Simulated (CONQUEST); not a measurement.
## Te2Rh under changes of volume

One of the cells (22.268 Å³/atom); the others are scaled copies at fixed shape and fractional positions:

```
CELL_PARAMETERS angstrom
6.44100 0.00000 0.00000
0.00000 6.44100 0.00000
0.00000 0.00000 6.44100
ATOMIC_POSITIONS crystal
Te 0.86200 0.13800 0.63800
Te 0.36200 0.86200 0.86200
Te 0.13800 0.36200 0.13800
Te 0.63800 0.63800 0.36200
Te 0.13800 0.86200 0.36200
Te 0.63800 0.13800 0.13800
Te 0.86200 0.63800 0.86200
Te 0.36200 0.36200 0.63800
Rh 0.50000 0.50000 0.00000
Rh 0.00000 0.50000 0.50000
Rh 0.50000 0.00000 0.50000
Rh 0.00000 0.00000 0.00000
```

```yaml
Program: CONQUEST 1.3
Functional: PBE
Potentials_or_basis: PseudoDojo NC PBE, DZP, grid of 64 × 64 × 64 points
k_mesh: 4 × 4 × 4
Occupations: fermi-dirac, width 0.05 eV
Spin: no spin polarisation
```

```tsv
volume (Å³/atom)	energy over the lowest point (meV/atom)	pressure (GPa)	largest force (eV/Å)
20.932	?	?	?
21.377	92.33	14.0	0.492
21.823	58.20	10.8	0.482
22.268	32.85	7.7	0.471
22.713	15.20	5.2	0.459
23.159	4.46	2.6	0.452
23.604	0.00	0.7	0.439
```

Task: What does the run at 20.932 Å³/atom give?

Result: Energy over the lowest point 136.05 meV/atom; pressure 17.9 GPa; largest force 0.496 eV/Å.

Worked out: A Birch-Murnaghan fit of order 3 (a polynomial in V^(-2/3)) to the other rows has its minimum at 23.73 Å³/atom, just outside them, with B0 = V·E''(V) = 104 GPa and B' = 4.8 at fixed shape and positions, which overstates the stiffness. It gives 136.03 meV/atom at 20.932 Å³/atom, against the run's 136.05, and -dE/dV = 17.6 GPa, against 17.9.

Energies are extrapolated to zero smearing.

Caveats: the basis of atomic orbitals isn't converged, which shifts pressures, moduli and gaps.

Time and hardware: 7 timed runs behind this (PBE equation of state) took 2 to 2.4 min of wall time each (median 2.1 min), on one thread of Intel Xeon 6975P-C (Granite Rapids). Launch command: `OMP_NUM_THREADS=1 Conquest`. The hosts were shared with other jobs.
